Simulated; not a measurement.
**Si2N2O: how settings move the results**

The task, for Si2N2O: relax the cell with several choices of k mesh.

Program: an electronic-structure code. Level of theory: DFT PBE, scalar-relativistic, plane waves, PAW. These are calculated values, not measurements.

1 further run of the same task is left out (set aside as unsound or not needed). Runs told in other sessions of the task aren't counted.

**1. The starting structure**

It takes space group Cmc2_1 (No. 36, orthorhombic). Conventional cell: a = 8.869 Å, b = 5.493 Å, c = 4.849 Å, α = 90.00°, β = 90.00°, γ = 90.00°. Si (site symmetry 1) is surrounded by 1 O at 1.65 Å and 3 N at 1.67 to 1.76 Å. Around N (site symmetry 1) lie 3 Si at 1.67 to 1.76 Å. Around O (site symmetry m) lie 2 Si at 1.65 Å.

As a file:

```
CELL_PARAMETERS angstrom
4.43450 -2.74650 0.00000
4.43450 2.74650 0.00000
0.00000 0.00000 4.84900
ATOMIC_POSITIONS crystal
Si 0.02780 0.33380 0.26900
Si 0.97220 0.66620 0.76900
Si 0.66620 0.97220 0.26900
Si 0.33380 0.02780 0.76900
N 0.09130 0.34410 0.62400
N 0.90870 0.65590 0.12400
N 0.65590 0.90870 0.62400
N 0.34410 0.09130 0.12400
O 0.78750 0.21250 0.23000
O 0.21250 0.78750 0.73000
```

Source of the structure: the Crystallography Open Database. It is taken as it stands there.

**2. The base input**

File input.yaml:

```yaml
crystal:
  lattice:
    - [4.4345, -2.7465, 0.0]
    - [4.4345, 2.7465, 0.0]
    - [0.0, 0.0, 4.849]
  atoms:
    - { symbol: Si, position: [0.0278, 0.3338, 0.269] }
    - { symbol: Si, position: [0.9722, 0.6662, 0.769] }
    - { symbol: Si, position: [0.6662, 0.9722, 0.269] }
    - { symbol: Si, position: [0.3338, 0.0278, 0.769] }
    - { symbol: "N", position: [0.0913, 0.3441, 0.624] }
    - { symbol: "N", position: [0.9087, 0.6559, 0.124] }
    - { symbol: "N", position: [0.6559, 0.9087, 0.624] }
    - { symbol: "N", position: [0.3441, 0.0913, 0.124] }
    - { symbol: O, position: [0.7875, 0.2125, 0.23] }
    - { symbol: O, position: [0.2125, 0.7875, 0.73] }
basis:
  ecutwfc: 420
kpoints:
  mp_grid: { grid: [6, 6, 6] }
hamiltonian:
  xc: pbe
scf:
  occupations: { method: gaussian, width: 0.02 }
output:
  forces: true
  stress: true
  eigenvalues: true
  populations: true
  write_density: true
  write_potential: true
  elf: true
  volumetric_format: npy
```

It was run beforehand and gave: -522.4968 eV/atom at zero smearing, pressure 6.33 GPa, largest force 2.231 eV/Å, gap on the mesh 5.19 eV, in 6 SCF cycles and 21 s.

**3. Relaxing with k mesh 1×1×1**

File input.yaml:

```yaml
crystal:
  lattice:
    - [4.4345, -2.7465, 0.0]
    - [4.4345, 2.7465, 0.0]
    - [0.0, 0.0, 4.849]
  atoms:
    - { symbol: Si, position: [0.0278, 0.3338, 0.269] }
    - { symbol: Si, position: [0.9722, 0.6662, 0.769] }
    - { symbol: Si, position: [0.6662, 0.9722, 0.269] }
    - { symbol: Si, position: [0.3338, 0.0278, 0.769] }
    - { symbol: "N", position: [0.0913, 0.3441, 0.624] }
    - { symbol: "N", position: [0.9087, 0.6559, 0.124] }
    - { symbol: "N", position: [0.6559, 0.9087, 0.624] }
    - { symbol: "N", position: [0.3441, 0.0913, 0.124] }
    - { symbol: O, position: [0.7875, 0.2125, 0.23] }
    - { symbol: O, position: [0.2125, 0.7875, 0.73] }
basis:
  ecutwfc: 420
kpoints:
  mp_grid: { grid: [1, 1, 1] }
hamiltonian:
  xc: pbe
scf:
  occupations: { method: gaussian, width: 0.02 }
output:
  forces: true
  stress: true
  eigenvalues: true
relax:
  adjacent_minimum: "off"
  f_tol: 0.01
  max_steps: 60
  cell: { stress_tol: 0.05 }
```

Command:

```
$ dft run input.yaml --threads 2 --pin off --max-ram 5120MiB --backend cpu --events-out ev --progress --plain --runs-dir out
```

**4. Relaxation, k mesh: 2×2×2**

Edit input.yaml of step 3 so:

```diff
@@ -19,3 +19,3 @@
 kpoints:
-  mp_grid: { grid: [1, 1, 1] }
+  mp_grid: { grid: [2, 2, 2] }
 hamiltonian:
```

**5. Relaxing with k mesh 4×4×4**

Edit input.yaml of step 4 so:

```diff
@@ -19,3 +19,3 @@
 kpoints:
-  mp_grid: { grid: [2, 2, 2] }
+  mp_grid: { grid: [4, 4, 4] }
 hamiltonian:
```

**6. Relaxation, k mesh: 6×6×6**

Edit input.yaml of step 5 so:

```diff
@@ -19,3 +19,3 @@
 kpoints:
-  mp_grid: { grid: [4, 4, 4] }
+  mp_grid: { grid: [6, 6, 6] }
 hamiltonian:
```

(Steps that only read results are left out.)

What results come out of these runs, taken together? Wanted: relaxed volume by k mesh.

**Answer**, as computed:

```
                          quantity                                                   value
relaxed volume by k mesh (Å³/atom)  1×1×1: 11.04; 2×2×2: 12.15; 4×4×4: 12.18; 6×6×6: 12.18
```

What this shows: The relaxed volumes span 10.3 %. From 2×2×2 on the volume holds to 0.5 %, at 0.11 of the time of the best run. The listed cell is far from this method's equilibrium (6.3 GPa, forces up to 2.23 eV/Å), so its values are not those of the relaxed crystal.

Wall-clock times with 10 atoms in the input, where recorded: PBE single point, 38 s on 2 threads of AMD EPYC (Zen 3); PBE cell relaxation (4 runs), 15 s to 2.9 min each on 2 threads of Intel Xeon at 2.5 GHz (Skylake/Cascade Lake). This isn't a like-for-like benchmark. The hosts were shared with other jobs. The program was a development build.
